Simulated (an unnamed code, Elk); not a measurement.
# Core levels of Pt

```yaml
crystal:
  lattice:
    - [0.00000, 1.97158, 1.97158]
    - [1.97158, 0.00000, 1.97158]
    - [1.97158, 1.97158, 0.00000]
  atoms:
    - { symbol: Pt, position: [0.00000, 0.00000, 0.00000] }
```

Structure from Materials Project entry mp-126 (possibly hypothetical), not relaxed further.

These are results of DFT, PBE, all-electron APW+lo, Dirac cores, scalar-relativistic bands in Elk 11.2.3 with local patches, not measurements.

Numerical set-up: a Γ-centred 14×14×14 k mesh, Fermi–Dirac smearing of 0.0272 eV, R·Kmax = 8 on the mean sphere radius, lmax = 10, no spin polarisation; the unnamed code's LAPW agrees with Elk's plain run of this crystal in finding no gap (where the two part, Elk's levels and gaps are left out).

Levels are Kohn–Sham eigenvalues in eV below the Fermi level. Cores are solved by the Dirac equation on point nuclei, without Breit or QED terms; the bands are scalar-relativistic. These are initial-state values: measured binding energies are usually larger (except deep s levels of the heaviest atoms), while splittings and shifts carry over better.

Pt (sphere radius 2.43 bohr, 76.24 e inside): 1s 78313.0, 2s 13744.7, 2p1/2 13171.4, 2p3/2 11442.1, 3s 3226.2, 3p1/2 2969.3, 3p3/2 2589.1, 3d3/2 2162.3, 3d5/2 2080.4, 4s 690.97, 4p1/2 582.05, 4p3/2 491.51, 4d3/2 313.35, 4d5/2 296.51, 5s 98.46

(1) What are the spin–orbit splittings of the core shells of Pt?

Shifts from these values (positive: deeper below the Fermi level) under changes of the run:

```json
{"change": "volume scaled by 0.9405", "Pt 1s (eV)": "+0.17", "Pt 5s (eV)": "+0.23"}
{"change": "functional revPBE", "Pt 1s (eV)": "+1.88", "Pt 5s (eV)": "-0.02"}
{"change": "volume scaled by 0.94", "Pt 1s (eV)": "+0.17", "Pt 5s (eV)": "+0.23"}
{"change": "volume scaled by 0.98", "Pt 1s (eV)": "+0.05", "Pt 5s (eV)": "+0.07"}
{"change": "volume scaled by 1.01", "Pt 1s (eV)": "-0.03", "Pt 5s (eV)": "-0.03"}
{"change": "volume scaled by 1.04", "Pt 1s (eV)": "-0.10", "Pt 5s (eV)": "-0.14"}
{"change": "volume scaled by 0.96", "Pt 1s (eV)": "+0.11", "Pt 5s (eV)": "+0.15"}
{"change": "volume scaled by 0.99", "Pt 1s (eV)": "+0.03", "Pt 5s (eV)": "+0.04"}
{"change": "volume scaled by 1.02", "Pt 1s (eV)": "-0.05", "Pt 5s (eV)": "-0.07"}
{"change": "volume scaled by 1.06", "Pt 1s (eV)": "-0.15", "Pt 5s (eV)": "-0.20"}
```

## Answers

(1) 2p 1729.3 eV, 3p 380.2 eV, 3d 81.9 eV, 4p 90.5 eV, 4d 16.8 eV.

Wall times: unnamed code, 37 s, on one thread of Arm Neoverse N1 or Intel Xeon 6975P-C (Granite Rapids), where recorded. Time covers all that its run computed. Some hosts were shared with other jobs. The unnamed code was a development build.
